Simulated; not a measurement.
Ge2Pt: how much site disorder can heat buy?

Level of theory: DFT PBE, scalar-relativistic, plane waves, PAW.

Cutoff 420 eV; k points 5×5×5 on the computed 24-atom cell (Γ-centred); Gaussian smearing, width 0.10 eV; no spin polarisation.

The ordered crystal (Pnnm, 18.26 Å³/atom, no gap on the mesh), relaxed at this level:

```cif
data_structure
_symmetry_space_group_name_H-M 'Pnnm'
_symmetry_Int_Tables_number 58
_cell_length_a 5.8249
_cell_length_b 6.2729
_cell_length_c 2.9981
_cell_angle_alpha 90.000
_cell_angle_beta 90.000
_cell_angle_gamma 90.000
_cell_volume 109.55
loop_
_atom_site_label
_atom_site_type_symbol
_atom_site_symmetry_multiplicity
_atom_site_Wyckoff_symbol
_atom_site_fract_x
_atom_site_fract_y
_atom_site_fract_z
_atom_site_occupancy
Ge1 Ge 4 g 0.16929 0.62766 0.00000 1
Pt1 Pt 2 a 0.00000 0.00000 0.00000 1
```

The crystal stands on its own mesh of 6×6×12. The changed cells were relaxed on coarser meshes and computed once more on meshes like the one named, which can leave forces up to 0.25 eV/Å.

In a supercell of 24 atoms, with 16 Ge and 8 Pt sites, pairs of Ge and Pt were exchanged at random and each cell relaxed without symmetry:

| pairs | E − E(crystal) (eV a cell) | per pair (eV) | gap on mesh (eV) |
| --- | --- | --- | --- |
| 1 | 2.46 | 2.46 | 0.00 |

Problem. Estimate the equilibrium share of Pt on Ge sites against temperature.

Solution. For dilute pairs, mass action gives x_A x_B = exp(−ΔE/k_BT) for the shares of wrong atoms on the two sublattices. Equal numbers of wrong atoms make x on the Ge sites √(8/16) exp(−ΔE/2k_BT). With ΔE = 2.46 eV from the most dilute cell: 3e-11 at 600 K, 5e-7 at 1000 K, 5e-5 at 1500 K. One per cent is reached near 3350 K, if the crystal still stands there. One draw in a small cell holds the two wrong atoms close to each other and to their images, while the law wants them far apart, so ΔE is uncertain by tenths of an eV, in stiff covalent crystals by an eV or more; vibrations are left out.

Cost: 4 runs of about 22 core-minutes in all (earlier runs that led there not counted), on AMD EPYC 9R45 (Zen 5) (shared hosts).

Heat buys almost no exchange disorder in Ge2Pt. At 2.46 eV per pair, the estimated share of Pt on Ge sites is only 5e-7 at 1000 K, and the temperature for one per cent, near 3350 K, lies above the melting points of both elements, so the solid would very probably have melted long before.

The cost follows from the bonding. In the ordered crystal each Pt sits in a distorted octahedron of Ge, while each Ge binds three Pt and one Ge partner in a roughly tetrahedral arrangement. An exchange puts Ge into the octahedral site among other Ge atoms and Pt into the site suited to directed Ge bonds, trading Pt d–Ge p bonding for less favourable like-atom contacts. This loss probably outweighs any charge effect, since the two electronegativities are close and a metal screens well.

The pair energy does not separate the two antisites, so it leaves open how readily an off-stoichiometric sample would take up just one of them.
